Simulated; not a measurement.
Trial inputs on Na$_{3}$N

The reference input for the program (plane-wave DFT with PAW):

```yaml
crystal:
  lattice:
    - [4.745958, 0.0, 0.0]
    - [0.0, 4.745958, 0.0]
    - [0.0, 0.0, 4.745958]
  atoms:
    - { symbol: Na, position: [0.5, 0.0, 0.0] }
    - { symbol: Na, position: [0.0, 0.0, 0.5] }
    - { symbol: Na, position: [0.0, 0.5, 0.0] }
    - { symbol: "N", position: [0.0, 0.0, 0.0] }
basis:
  ecutwfc: 420
kpoints:
  mp_grid: { grid: [4, 4, 4] }
hamiltonian:
  xc: pbe
scf:
  occupations: { method: gaussian, width: 0.1 }
output:
  forces: true
  stress: true
  eigenvalues: true
```

Command:

```bash
dft run input.yaml --threads 1 --pin off --max-ram 1331MiB --backend cpu --events-out ev --progress --plain --runs-dir out
```

The run converges in 7 SCF iterations on 10 irreducible k-points: pressure -0.03 GPa, no gap.

Settings here are deliberately varied, not converged. Each trial's input is given as a difference from the reference's; energies are extrapolated to zero smearing where there is one, and pressure is positive in compression.

Trial 1:

```diff
-basis:
-  ecutwfc: 420
+basis: {}
 scf:
+  max_iter: 30
+  convergence: { dr2_threshold: "1e-5 eV" }
+magnetization:
+  spin_polarized: true
+  initial_magnetization: 5.0
```

What does the program give?

The run converges in 21 SCF iterations on 10 irreducible k-points: the reference's energy to 0.01 meV per atom, pressure -0.03 GPa, no gap, cell moment 0.00 μB. It warns that the count of filled bands differs between k-points; that the SCF threshold is loose for the forces; that the starting moments were lost; that the SCF threshold is loose for the stress.

Trial 2:

```diff
 kpoints:
-  mp_grid: { grid: [4, 4, 4] }
+  mp_grid: { grid: [4, 4, 1] }
 scf:
-  occupations: { method: gaussian, width: 0.1 }
+  occupations: { method: tetrahedron }
```

What does the program give?

The run converges in 9 SCF iterations on 6 irreducible k-points: energy 81.5 meV per atom above the reference, pressure 0.33 GPa, no gap. It warns that the printed bands weren't solved further after the SCF; that the mesh lowers the symmetry; that forces and stress under tetrahedra may miss the energy's slope.

Trial 3:

```diff
 scf:
-  occupations: { method: gaussian, width: 0.1 }
+  occupations: { method: cold, width: 0.008 }
```

How does this run end?

The run converges in 7 SCF iterations on 10 irreducible k-points: energy 0.37 meV per atom above the reference, pressure -0.03 GPa, no gap.

Trial 4:

```diff
 kpoints:
-  mp_grid: { grid: [4, 4, 4] }
+  mp_grid: { kspacing: 0.69 }
+  band_path: { path: [VBM, CBM], npoints: 5 }
 scf:
-  occupations: { method: gaussian, width: 0.1 }
+  occupations: { method: fermi_dirac, width: "600 K" }
+accuracy: high
```

How does this run end?

The run converges in 8 SCF iterations on 4 irreducible k-points: energy 55.8 meV per atom above the reference, pressure 0.22 GPa, no gap.

Trial 5:

```diff
-basis:
-  ecutwfc: 420
+basis: {}
 kpoints:
-  mp_grid: { grid: [4, 4, 4] }
+  mp_grid: { grid: [2, 2, 2], shift: [0.73, 0.82, 0.75] }
 hamiltonian:
-  xc: pbe
+  xc: revpbe
+  hubbard: { sites: [{ species: "N", l: p, u_eff: 4.3 }] }
 scf:
-  occupations: { method: gaussian, width: 0.1 }
+  occupations: { method: tetrahedron_uncorrected }
+  lower_state_search: "off"
 output:
+  dos: { method: smearing }
```

What happens?

The run converges in 9 SCF iterations on 8 irreducible k-points: pressure -0.05 GPa, gap on the sampled k-points 0.76 eV (the reference is a metal, so it comes from the sampling or the changed settings). It warns that the printed bands weren't solved further after the SCF; that the mesh lowers the symmetry. Under a U the state reached may not be the lowest.

Trial 6:

```diff
 basis:
-  ecutwfc: 420
+  ecutwfc: "16 Ry"
+  xc_grid: 2
 kpoints:
-  mp_grid: { grid: [4, 4, 4] }
+  mp_grid: { kspacing: 0.65 }
 scf:
-  occupations: { method: gaussian, width: 0.1 }
+  occupations: { method: cold, width: "0.005 Ry" }
+  lower_state_search: "off"
+  max_iter: 60
```

What happens?

The run converges in 10 SCF iterations on 4 irreducible k-points: energy 1.66 eV per atom above the reference, pressure -0.41 GPa (unreliable at so low a cutoff), no gap. It warns that the cutoff lies under the recommended one, 420 eV for these potentials.

Wall times with 4 atoms in the input: PBE single point (6 runs), 1.4 to 12 s each; revPBE+U single point, 4.3 s. They ran on one thread (processor not recorded). Each time covers all that its run computed. The program was a development build.
